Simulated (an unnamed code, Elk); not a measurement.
## Do Elk and the unnamed code agree on AlP (F-43m)?

```yaml
crystal:
  lattice:
    - [0.00000, 2.72550, 2.72550]
    - [2.72550, 0.00000, 2.72550]
    - [2.72550, 2.72550, 0.00000]
  atoms:
    - { symbol: Al, position: [0.00000, 0.00000, 0.00000] }
    - { symbol: P, position: [0.75000, 0.75000, 0.75000] }
```

Cell and positions are as listed in the database, not relaxed. Both programs use LDA, scalar-relativistic bands, a 8×8×8 mesh for the density and a 16×16×16 mesh for the levels. Elk 11.2.3 with local patches: APW+lo, RKmax 7.5, extra and conduction local orbitals on the fine mesh. The unnamed code: LAPW with a basis error target of 1 meV/atom.

**Question.** Elk gives a gap of 1.439 eV and a least direct gap of 3.141 eV on the mesh. What does the unnamed code give?

**Answer.** 1.437 and 3.141 eV: differences of -2 and 0 meV.

**Question.** How do the interband spectra along x compare, as means of ε₂ over windows of 3 eV (independent particles; Gaussian lines of σ = 0.15 eV in the unnamed code, Lorentzian lines of half width 0.11 eV in Elk)?

**Answer.** 

```json
{"window (eV)": "3 to 6", "Elk": "15.07", "unnamed code": "15.92", "unnamed code/Elk": "1.06"}
{"window (eV)": "6 to 9", "Elk": "4.45", "unnamed code": "4.30", "unnamed code/Elk": "0.97"}
{"window (eV)": "9 to 12", "Elk": "1.07", "unnamed code": "1.00", "unnamed code/Elk": "0.94"}
{"window (eV)": "12 to 15", "Elk": "0.35", "unnamed code": "0.32", "unnamed code/Elk": "0.92"}
{"window (eV)": "15 to 18", "Elk": "0.18", "unnamed code": "0.17", "unnamed code/Elk": "0.92"}
{"window (eV)": "18 to 21", "Elk": "0.08", "unnamed code": "0.07", "unnamed code/Elk": "–"}
{"window (eV)": "21 to 24", "Elk": "0.05", "unnamed code": "0.04", "unnamed code/Elk": "–"}
```

Lorentzian tails move some weight between windows, most of all next to a gap or a strong peak.

**Question.** How do the band masses at Γ compare (mₑ, negative for holes; Cartesian directions; Elk from fits to levels on short lines; the unnamed code from band slopes)?

**Answer.** 

```
   side  direction  branch from the edge     Elk  unnamed
valence        110                     3  -0.146  -0.146
valence        110                     2  -0.538   -0.54
valence        111                     3  -0.135  -0.135
```

Further branches (6) aren't compared: Elk's levels there step or bend so that two fits differ by over 2.5 %, or its lines don't pass them; those are likely the poorer matches.

Limits of these numbers: semilocal gaps are low, and what follows the gap (onsets, screening, light masses) shifts with it; an audit marked the listed cell as up to 0.3 per cent off later refinements; without spin-orbit coupling, bands that meet at the valence top are not the light and heavy holes of experiment.

Timing (inputs of 2 atoms), wall time on one thread of Arm Neoverse V1 or Arm Neoverse V2: LDA band structure in the unnamed code, 50 s. The hosts were shared, and the unnamed code was a development build.
